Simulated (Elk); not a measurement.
# Cd2Hg: how far the settings move the result

Aim: repeat a run on Cd2Hg with other settings (k mesh 4×4×4, nrmtscf 3, epspot 1e-05) and see what moves. Methods of the runs shown: Elk.

Computed with Elk 11.2.3 with local patches (DFT, PBEsol, all-electron APW+lo, core hole, Dirac cores, scalar-relativistic bands, unless a step's input says otherwise).

### 1 The starting structure

The structure is tetragonal, space group I4/mmm (No. 139). The conventional cell has a = 4.018 Å, b = 4.018 Å, c = 8.582 Å, α = 90.00°, β = 90.00°, γ = 90.00°. Cd (site symmetry 4mm) has 5 Cd at 2.85 to 3.19 Å and 5 Hg at 2.87 to 3.18 Å as nearest neighbours. Around Hg (site symmetry 4/mmm) lie 10 Cd at 2.87 to 3.18 Å.

Structure file:

```cif
data_structure
_symmetry_space_group_name_H-M 'P 1'
_symmetry_Int_Tables_number 1
_cell_length_a 5.1463
_cell_length_b 5.1463
_cell_length_c 10.2925
_cell_angle_alpha 134.043
_cell_angle_beta 134.043
_cell_angle_gamma 67.021
_cell_volume 138.55
loop_
_atom_site_label
_atom_site_type_symbol
_atom_site_fract_x
_atom_site_fract_y
_atom_site_fract_z
_atom_site_occupancy
Cd1 Cd 0.33421 0.33421 0.00000 1
Cd2 Cd 0.33421 0.33421 0.50000 1
Cd3 Cd 0.66579 0.66579 0.00000 1
Cd4 Cd 0.66579 0.66579 0.50000 1
Hg1 Hg 0.00000 0.00000 0.00000 1
Hg2 Hg 0.00000 0.00000 0.50000 1
```

Elk's input and logs are in atomic units (hartree, bohr).

Atoms are numbered in the order of the input: Cd1, Cd2, Cd3, Cd4, Hg5, Hg6.

### 2 Reference

elk.in reads:

```
tasks
  0
  10

xctype
  22

rgkmax
  7.0

gmaxvr
  12.0

lmaxapw
  8

lmaxo
  6

lmaxi
  3

nrmtscf
  1.5

nempty
  10

epspot
  1e-06

epsengy
  1e-05

maxscl
  120

lradstp
  4

swidth
  0.003

sppath
  './'

avec
  -3.79650555902 3.79650555902 8.10856475693
  3.79650555902 -3.79650555902 8.10856475693
  7.59301111804 7.59301111804 -16.21712951387

atoms
  3
  'Cd.in'
  4
  0.334210110000 0.334210110000 0.000000000000   0.000 0.000 0.000
  0.334210110000 0.334210110000 0.500000000000   0.000 0.000 0.000
  0.665789890000 0.665789890000 0.000000000000   0.000 0.000 0.000
  0.665789890000 0.665789890000 0.500000000000   0.000 0.000 0.000
  'Hg_h1.in'
  1
  0.000000000000 0.000000000000 0.000000000000   0.000 0.000 0.000
  'Hg.in'
  1
  0.000000000000 0.000000000000 0.500000000000   0.000 0.000 0.000

ngridk
  7 7 7

wplot
  150 100 1
  -0.45 0.75
```

Cd.in reads:

```
 'Cd'                                       : spsymb
 'cadmium'                                  : spname
  -48.0000                                  : spzn
   204912.7176                              : spmass
  0.288675E-06    2.4700    41.8471    600    : rminsp, rmt, rmaxsp, nrmt
  15                                        : nstsp
   1   0   1   2.00000  T                   : nsp, lsp, ksp, occsp, spcore
   2   0   1   2.00000  T
   2   1   1   2.00000  T
   2   1   2   4.00000  T
   3   0   1   2.00000  T
   3   1   1   2.00000  T
   3   1   2   4.00000  T
   3   2   2   4.00000  T
   3   2   3   6.00000  T
   4   0   1   2.00000  T
   4   1   1   2.00000  F
   4   1   2   4.00000  F
   4   2   2   4.00000  F
   4   2   3   6.00000  F
   5   0   1   2.00000  F
   1                                        : apword
    0.1500   0  F                           : apwe0, apwdm, apwve
   0                                        : nlx
   5                                        : nlorb
   0   2                                    : lorbl, lorbord
    0.1500   0  F                           : lorbe0, lorbdm, lorbve
    0.1500   1  F
   1   2                                    : lorbl, lorbord
    0.1500   0  F                           : lorbe0, lorbdm, lorbve
    0.1500   1  F
   2   2                                    : lorbl, lorbord
    0.1500   0  F                           : lorbe0, lorbdm, lorbve
    0.1500   1  F
   1   2                                    : lorbl, lorbord
    0.1500   0  F                           : lorbe0, lorbdm, lorbve
   -2.3934   0  T
   2   2                                    : lorbl, lorbord
    0.1500   0  F                           : lorbe0, lorbdm, lorbve
   -0.4270   0  T
```

Hg_h1.in reads:

```
 'Hg_h1'    : spsymb
 'mercury'                                  : spname
  -80.0000    : spzn
   365653.2015                              : spmass
  0.223607E-06    2.6600    36.5968    700    : rminsp, rmt, rmaxsp, nrmt
  23    : nstsp
   1   0   1   2.00000  T    : nsp, lsp, ksp, occsp, spcore
   2   0   1   2.00000  T
   2   1   1   2.00000  T
   2   1   2   4.00000  T
   3   0   1   2.00000  T
   3   1   1   2.00000  T
   3   1   2   4.00000  T
   3   2   2   4.00000  T
   3   2   3   6.00000  T
   4   0   1   2.00000  T
   4   1   1   2.00000  T
   4   1   2   4.00000  T
   4   2   2   4.00000  T
   4   2   3   6.00000  T
   4   3   3   6.00000  T
   4   3   4   7.00000  T
   5   0   1   2.00000  T
   5   1   1   2.00000  F
   5   1   2   4.00000  F
   5   2   2   4.00000  F
   5   2   3   6.00000  F
   6   0   1   2.00000  F
   6   1   1   1.00000  F
   1                                        : apword
    0.1500   0  F                           : apwe0, apwdm, apwve
   0                                        : nlx
   5                                        : nlorb
   0   2                                    : lorbl, lorbord
    0.1500   0  F                           : lorbe0, lorbdm, lorbve
    0.1500   1  F
   1   2                                    : lorbl, lorbord
    0.1500   0  F                           : lorbe0, lorbdm, lorbve
    0.1500   1  F
   2   2                                    : lorbl, lorbord
    0.1500   0  F                           : lorbe0, lorbdm, lorbve
    0.1500   1  F
   1   2                                    : lorbl, lorbord
    0.1500   0  F                           : lorbe0, lorbdm, lorbve
   -2.2710   0  T
   2   2                                    : lorbl, lorbord
    0.1500   0  F                           : lorbe0, lorbdm, lorbve
   -0.3442   0  T
```

Hg.in reads:

```
 'Hg'                                       : spsymb
 'mercury'                                  : spname
  -80.0000                                  : spzn
   365653.2015                              : spmass
  0.223607E-06    2.6600    36.5968    700    : rminsp, rmt, rmaxsp, nrmt
  22                                        : nstsp
   1   0   1   2.00000  T                   : nsp, lsp, ksp, occsp, spcore
   2   0   1   2.00000  T
   2   1   1   2.00000  T
   2   1   2   4.00000  T
   3   0   1   2.00000  T
   3   1   1   2.00000  T
   3   1   2   4.00000  T
   3   2   2   4.00000  T
   3   2   3   6.00000  T
   4   0   1   2.00000  T
   4   1   1   2.00000  T
   4   1   2   4.00000  T
   4   2   2   4.00000  T
   4   2   3   6.00000  T
   4   3   3   6.00000  T
   4   3   4   8.00000  T
   5   0   1   2.00000  T
   5   1   1   2.00000  F
   5   1   2   4.00000  F
   5   2   2   4.00000  F
   5   2   3   6.00000  F
   6   0   1   2.00000  F
   1                                        : apword
    0.1500   0  F                           : apwe0, apwdm, apwve
   0                                        : nlx
   5                                        : nlorb
   0   2                                    : lorbl, lorbord
    0.1500   0  F                           : lorbe0, lorbdm, lorbve
    0.1500   1  F
   1   2                                    : lorbl, lorbord
    0.1500   0  F                           : lorbe0, lorbdm, lorbve
    0.1500   1  F
   2   2                                    : lorbl, lorbord
    0.1500   0  F                           : lorbe0, lorbdm, lorbve
    0.1500   1  F
   1   2                                    : lorbl, lorbord
    0.1500   0  F                           : lorbe0, lorbdm, lorbve
   -2.2710   0  T
   2   2                                    : lorbl, lorbord
    0.1500   0  F                           : lorbe0, lorbdm, lorbve
   -0.3442   0  T
```

On the command line:

```console
$ OMP_NUM_THREADS=2 elk
```

### 3 With k mesh 4×4×4, nrmtscf 3, epspot 1e-05

elk.in, as its differences from that of step 2:

```diff
@@ -2,3 +2,2 @@
   0
-  10
 
@@ -23,3 +22,3 @@
 nrmtscf
-  1.5
+  3
 
@@ -29,3 +28,3 @@
 epspot
-  1e-06
+  1e-05
 
@@ -67,6 +66,2 @@
 ngridk
-  7 7 7
-
-wplot
-  150 100 1
-  -0.45 0.75
+  4 4 4
```

Cd.in is that of step 2.

Hg_h1.in is that of step 2.

Hg.in is that of step 2.

(Steps that only read results are left out.)

**Question.** What will these runs give? Wanted: change of total energy; largest change of a sphere charge; gap.

**Answer**, as computed:

```
                         quantity          value
           change of total energy  -7.0 meV/atom
largest change of a sphere charge        0.004 e
                              gap    none → none
```

**Reading.** The total energy moves by -7.0 meV/atom. Sphere charges move by at most 0.004 e. More than one setting changed, so the shift can have more than one cause.

Run times: of two timed runs behind this (inputs of 6 atoms), the shorter needed 52 s of wall time and the longer 1.8 min, on 2 threads of Arm Neoverse V2. The hosts were shared, so the times are rough.
